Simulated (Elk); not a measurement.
# Fitting the PBEsol energy curve of CdTe

```xyz
2
Lattice="0.0000 3.2050 3.2050 3.2050 0.0000 3.2050 3.2050 3.2050 0.0000" Properties=species:S:1:pos:R:3 pbc="T T T"
Te    4.8075    4.8075    4.8075
Cd    0.0000    0.0000    0.0000
```

The cell was scaled at fixed shape and fractions and run with Elk, all-electron APW+lo, large basis; PBEsol, k mesh 7 × 7 × 7 on the cell of 2 atoms, fermi-dirac occupations of 0.05 eV, no spin polarisation, no spin-orbit coupling. Energies are those that the program minimises, any entropy of the smearing included.

```tsv
V (Å³/atom)	energy over the lowest row (meV/atom)
30.9465	47.78
31.6050	29.05
32.2634	15.41
32.9218	6.40
33.5803	?
34.2387	0.00
34.8972	1.81
```

**Question.** Fit the third-order Birch-Murnaghan form, give V0, B0 and B′, and predict the energy left open.

**Answer.** With y = (V0/V)^(2/3), E = E0 + (9 V0 B0/16) [(y - 1)³ B′ + (y - 1)² (6 - 4y)]. Least squares through the rows shown give V0 = 34.1833 Å³/atom, E0 = -0.01 meV, B0 = 40.76 GPa (1 eV/Å³ = 160.218 GPa) and B′ = 5.14, with a largest miss of 0.02 meV. At V = 33.5803 the form with these constants gives 1.39 meV; the run gave 1.36 meV an atom. Measured volume: 34.02 Å³/atom at 300 K (a printed reference work), so the fit lies +0.5 % from it. The runs are for a static lattice.

Run time: the PBEsol equation of state behind this (2 atoms in its input) took 8.4 min (wall time) on 4 threads of Arm Neoverse V1. Command: `OMP_NUM_THREADS=4 elk`. The host was shared with other jobs.
